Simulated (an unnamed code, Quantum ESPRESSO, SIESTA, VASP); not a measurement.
# CrBr2: programs and potentials compared

```
Br Cr
1.0
     3.74467   -1.83106    0.00000
     3.74467    1.83106    0.00000
    -0.72685    0.00000    6.46595
Br Cr
2 1
Direct
  0.35423 0.35423 0.76677
  0.64577 0.64577 0.23323
  0.00000 0.00000 0.00000
```

The cell is a database's computed one, not the measured one.

Alike in all runs: task band structure; functional LDA; k mesh 8 × 8 × 4; occupations fermi-dirac, width 0.05 eV; collinear spin, ferromagnetic start; no spin-orbit coupling. LDA stands for any of its common fits. Pressure is positive in compression and, in plane waves, holds the error of the finite cutoff. Gaps are the smaller of the mesh's and the band path's.

```json
{"program and potentials": "unnamed code, all-electron LAPW, scalar-relativistic", "plane-wave cutoff (eV)": "-", "notes": "-", "band gap (eV)": "0.28", "pressure (GPa)": "-4.18", "net moment per atom (μB)": "1.33", "largest force (eV/Å)": "0.579"}
{"program and potentials": "Quantum ESPRESSO, GBRV 1.5 LDA", "plane-wave cutoff (eV)": "612", "notes": "9.33 valence electrons an atom on average", "band gap (eV)": "0.26", "pressure (GPa)": "-4.15", "net moment per atom (μB)": "1.33", "largest force (eV/Å)": "0.556"}
{"program and potentials": "VASP, LDA PAW files Br, Cr_pv, 520 eV", "plane-wave cutoff (eV)": "520", "notes": "8.67 valence electrons an atom on average", "band gap (eV)": "0.26", "pressure (GPa)": "-4.20", "net moment per atom (μB)": "1.33", "largest force (eV/Å)": "0.574"}
{"program and potentials": "SIESTA, files PseudoDojo sr-lda-0.4.1-standard, DZP (energy shift 0.003 Ry; two zetas on semicore shells)", "plane-wave cutoff (eV)": "-", "notes": "atomic basis; 9.33 valence electrons an atom on average", "band gap (eV)": "0.24", "pressure (GPa)": "-3.97", "net moment per atom (μB)": "1.33", "largest force (eV/Å)": "0.420"}
```

Force on atom 1 (Br), eV/Å:

```json
{"program and potentials": "unnamed code, all-electron LAPW, scalar-relativistic", "x": "0.169", "y": "0.000", "z": "0.553"}
{"program and potentials": "Quantum ESPRESSO, GBRV 1.5 LDA", "x": "0.156", "y": "0.000", "z": "0.534"}
{"program and potentials": "VASP, LDA PAW files Br, Cr_pv, 520 eV", "x": "0.164", "y": "0.000", "z": "0.550"}
{"program and potentials": "SIESTA, files PseudoDojo sr-lda-0.4.1-standard, DZP (energy shift 0.003 Ry; two zetas on semicore shells)", "x": "0.089", "y": "0.000", "z": "0.410"}
```

The band gap spans 0.24 (SIESTA, files PseudoDojo sr-lda-0.4.1-standard, DZP (energy shift 0.003 Ry; two zetas on semicore shells)) to 0.28 eV (unnamed code, all-electron LAPW, scalar-relativistic), with all-electron results at 0.28. The pressure spans -4.20 (VASP, LDA PAW files Br, Cr_pv, 520 eV) to -3.97 GPa (SIESTA, files PseudoDojo sr-lda-0.4.1-standard, DZP (energy shift 0.003 Ry; two zetas on semicore shells)), with all-electron results at -4.18. All agree on the net moment per atom. The state is the one that the start led to, which needn't be the lowest. The atoms of the given cell lie far from their minimum at this level. Spin-orbit coupling, left out here, moves the band edges of heavy atoms. The paths' points differ, which is worth about 0.01 eV. Rows in atomic bases carry the error of their basis and grid, which can be large.

Differences between rows come from potentials, basis sets and numerical settings, since the functional is the same but for its coding. Runs on potential files found faulty are left out.

How long it took:

|  | unnamed code | Quantum ESPRESSO | VASP | SIESTA |
| --- | --- | --- | --- | --- |
| wall time | 45 s | - | - | - |
| run on | 4 threads | 2 cores (one MPI rank each) | 1 core | 1 thread |
| processor | Intel Xeon Platinum 8375C (Ice Lake) | Arm Neoverse V1 | Intel Xeon 6975P-C (Granite Rapids) | Intel Xeon at 2.5 GHz (Skylake/Cascade Lake) |
| launch command | `dft run input.yaml --threads 4 --pin off --max-ram 12288MiB --backend cpu --events-out ev --progress --plain --runs-dir out` | `OMP_NUM_THREADS=1 mpirun -n 2 pw.x -nk 2 -in pw.in > pw.out; OMP_NUM_THREADS=1 mpirun -n 2 pw.x -nk 2 -in bands.in > bands.out` | `mpirun -np 1 vasp_std > vasp.out` | `siesta CrBr2.fdf > CrBr2.out 2>&1` |

Each run was timed once on a shared host, so it is rough. A run may also have computed things that aren't shown. The unnamed code was a development build. The version of Quantum ESPRESSO was 7.5.
